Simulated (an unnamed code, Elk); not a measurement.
Band table of Ge

```xyz
2
Lattice="0.0000 2.8288 2.8005 2.8288 0.0000 2.8005 2.8288 2.8288 0.0000" Properties=species:S:1:pos:R:3 pbc="T T T"
Ge    2.8288    2.8288    2.8005
Ge    4.2432    4.2432    4.2007
```

Atom numbers follow the list: Ge1, Ge2.

The cell is a measured one (Crystallography Open Database entry 9011050); the temperature and pressure of the measurement aren't taken into account, and nothing was relaxed. The listed cell was then made from it by scaling, straining or moving an atom.

The calculation used DFT, PBE, all-electron APW+lo, Dirac cores, scalar-relativistic bands in Elk 11.2.3 with local patches.

Sampling and basis: a Γ-centred 10×10×10 k mesh, Fermi–Dirac smearing of 0.0544 eV, R·Kmax = 8 on the mean sphere radius, lmax = 10, no spin polarisation; the unnamed code's LAPW agrees with Elk's plain run of this crystal within 0.15 eV in the gap (where the two part, Elk's levels and gaps are left out).

Path points, in fractions of the reciprocal vectors: Γ (0.000, 0.000, 0.000), X (0.000, 0.500, 0.500), P (0.250, 0.750, 0.500), N (0.000, 0.500, 0.000), M (0.500, 0.500, 0.000), S (0.378, 0.622, 0.000), S0 (-0.378, 0.378, 0.000). Levels in eV from the valence-band top; bands 11 to 21, counted from the lowest band of the run. The gap is 0.07 eV, direct at Γ (so small a gap may close at points that the mesh and path miss).

```
# k(1/Å) point b11 b12 b13 b14 b15 b16 b17 b18 b19 b20 b21
0.000 Γ -12.90 -0.08 -0.08 0.00 0.07 2.47 2.52 2.52 6.42 9.31 9.51
0.185 - -12.79 -1.63 -0.54 -0.48 1.57 2.19 3.08 3.15 7.01 8.03 9.58
0.370 - -12.45 -3.22 -1.36 -1.32 1.55 2.74 4.32 4.43 6.78 8.40 9.93
0.555 - -11.89 -4.78 -2.11 -2.08 0.99 2.72 5.74 5.90 7.07 10.15 10.53
0.740 - -11.11 -6.28 -2.67 -2.66 0.63 1.93 7.22 7.42 8.48 11.37 11.87
0.925 - -10.14 -7.69 -3.02 -3.01 0.54 1.19 8.66 8.84 10.12 12.45 12.57
1.111 X -8.99 -8.99 -3.14 -3.14 0.72 0.72 9.54 9.54 11.66 11.66 12.84
1.298 - -8.97 -8.97 -3.40 -3.40 1.31 1.31 8.65 8.65 11.12 11.12 12.79
1.485 - -8.91 -8.91 -3.82 -3.82 2.72 2.72 6.66 6.66 10.94 10.94 12.86
1.671 P -8.89 -8.89 -4.00 -4.00 4.40 4.40 4.75 4.75 10.93 10.93 12.91
1.868 - -9.66 -8.14 -4.31 -3.25 3.41 3.83 5.70 5.81 8.70 11.77 11.92
2.064 - -10.27 -7.74 -3.83 -2.38 2.44 3.41 5.73 7.01 7.83 10.92 11.39
2.260 - -10.66 -7.68 -2.61 -1.68 1.25 3.46 4.23 7.56 9.40 10.02 11.09
2.457 N -10.79 -7.69 -1.52 -1.43 0.16 3.66 3.73 7.10 10.59 11.16 11.21
2.650 - -11.17 -7.06 -1.43 -1.34 0.25 3.70 3.75 7.21 8.80 9.83 9.88
2.843 - -11.84 -5.64 -1.17 -1.09 0.49 3.69 3.72 6.55 7.85 8.59 8.61
3.036 - -12.42 -3.86 -0.77 -0.70 0.84 3.38 3.39 4.74 8.03 8.17 8.27
3.229 - -12.78 -1.89 -0.31 -0.26 1.02 2.80 2.83 3.12 7.06 8.64 8.79
3.422 Γ -12.90 -0.08 -0.08 0.00 0.07 2.47 2.52 2.52 6.42 9.31 9.51
3.609 - -12.79 -1.58 -0.55 -0.55 1.60 2.13 3.14 3.14 7.03 8.21 9.43
3.796 - -12.44 -3.17 -1.39 -1.39 1.47 2.77 4.39 4.39 6.92 8.46 9.80
3.983 - -11.87 -4.72 -2.15 -2.15 0.90 2.73 5.83 5.83 7.16 10.25 10.40
4.170 - -11.09 -6.22 -2.73 -2.73 0.54 1.90 7.32 7.32 8.53 11.26 11.99
4.357 - -10.10 -7.64 -3.09 -3.09 0.44 1.14 8.75 8.75 10.16 12.36 12.66
4.544 M -8.94 -8.94 -3.21 -3.21 0.64 0.64 9.55 9.55 11.71 11.71 12.81
4.672 - -8.99 -8.88 -3.49 -3.16 0.68 1.14 9.08 9.19 10.74 11.94 12.18
4.800 - -9.13 -8.69 -4.02 -3.02 0.82 2.33 8.20 8.37 9.47 10.84 13.02
4.928 S -9.42 -8.38 -4.42 -2.78 1.03 3.87 7.30 7.43 8.29 9.82 13.72
5.158 - -10.09 -7.81 -4.14 -2.36 1.42 5.01 5.86 5.94 8.53 9.75 11.93
5.388 - -10.61 -7.67 -2.78 -1.81 1.34 3.60 4.31 7.52 9.11 10.29 10.52
5.618 - -10.79 -7.69 -1.52 -1.43 0.16 3.66 3.73 7.10 10.59 11.16 11.21
5.847 - -10.61 -7.67 -2.78 -1.81 1.34 3.60 4.31 7.52 9.11 10.29 10.52
6.077 - -10.09 -7.81 -4.14 -2.36 1.42 5.01 5.86 5.94 8.53 9.75 11.93
6.307 S0 -9.42 -8.38 -4.42 -2.78 1.03 3.87 7.30 7.43 8.29 9.82 13.72
6.505 - -10.12 -7.64 -4.48 -2.27 1.47 6.02 6.09 6.19 7.05 8.52 13.48
6.702 - -10.98 -6.61 -3.94 -1.64 1.87 4.80 5.19 5.32 7.61 9.34 12.07
6.900 - -11.77 -5.29 -2.99 -1.00 1.96 3.81 4.12 5.12 7.22 9.79 10.00
7.098 - -12.39 -3.70 -1.79 -0.48 1.71 3.10 3.31 4.76 7.45 8.53 8.54
7.295 - -12.77 -1.88 -0.60 -0.17 1.24 2.66 2.76 3.30 7.09 8.32 8.90
7.493 Γ -12.90 -0.08 -0.08 0.00 0.07 2.47 2.52 2.52 6.42 9.31 9.51
```

Wall time of the runs with 2 atoms in the input: unnamed code, 29 s. They ran on one thread of Arm Neoverse N1 or Arm Neoverse V1 (where recorded). Some hosts were shared with other jobs. The unnamed code was a development build.
